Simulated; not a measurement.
# ScPt₃: pressure against volume

ScPt₃, Pm-3m, a = 3.951 Å. The structure is a COD entry; whether it is the stable form wasn't checked. The program: PBEsol, PAW, 420 eV, Γ-centred 10×10×10 mesh on 4 atoms, Gaussian smearing 0.10 eV; no spin polarisation. Symmetry fixes shape and atoms, so the cell is only scaled; pressure is positive in compression.

| V (Å³/atom) | P (GPa) |
| --- | --- |
| 13.573 | 40.20 |
| 14.036 | 27.30 |
| 14.499 | 16.52 |
| 14.961 | 7.52 |
| 15.424 | 0.00 |
| 15.887 | -6.28 |
| 16.350 | ? |
| 16.967 | -17.07 |

Problem. Take V0 = 15.424 Å³/atom, fit the third-order Birch–Murnaghan form to the other rows, and predict the missing pressure.

Solution. With the Eulerian strain f = ½[(V0/V)^(2/3) − 1] and y = P/[3f(1 + 2f)^(5/2)], the form is the line y = B0 + 1.5 B0 (B0′ − 4) f. Rows (f, y): 0.04448, 243.5; 0.03244, 239.7; 0.02105, 236.0; 0.01026, 232.2; -0.00976, 225.3; -0.03079, 216.6. Means f = 0.01128, y = 232.22; Σ(Δf)² = 0.003859, ΣΔfΔy = 1.372; the slope is their ratio. y = 228.2 + 355.6 f GPa, so B0 = 228.2 GPa and B0′ = 4 + 2 × (355.6)/(3 × 228.2) = 5.04. At V = 16.350, f = -0.01906, y = 221.42 and P = -11.49 GPa. The run gave -11.49 GPa, the same to the digits shown.

Spin–orbit coupling is left out, which can shift energies with elements as heavy as these.

Wall time of the runs with 4 atoms in the input, where recorded: PBEsol single point (7 runs), 6.1 to 10 s each; PBEsol cell relaxation, 34 s. They ran on one thread of Arm Neoverse V1. Each time covers all that its run computed. The hosts were shared, and the program was a development build.
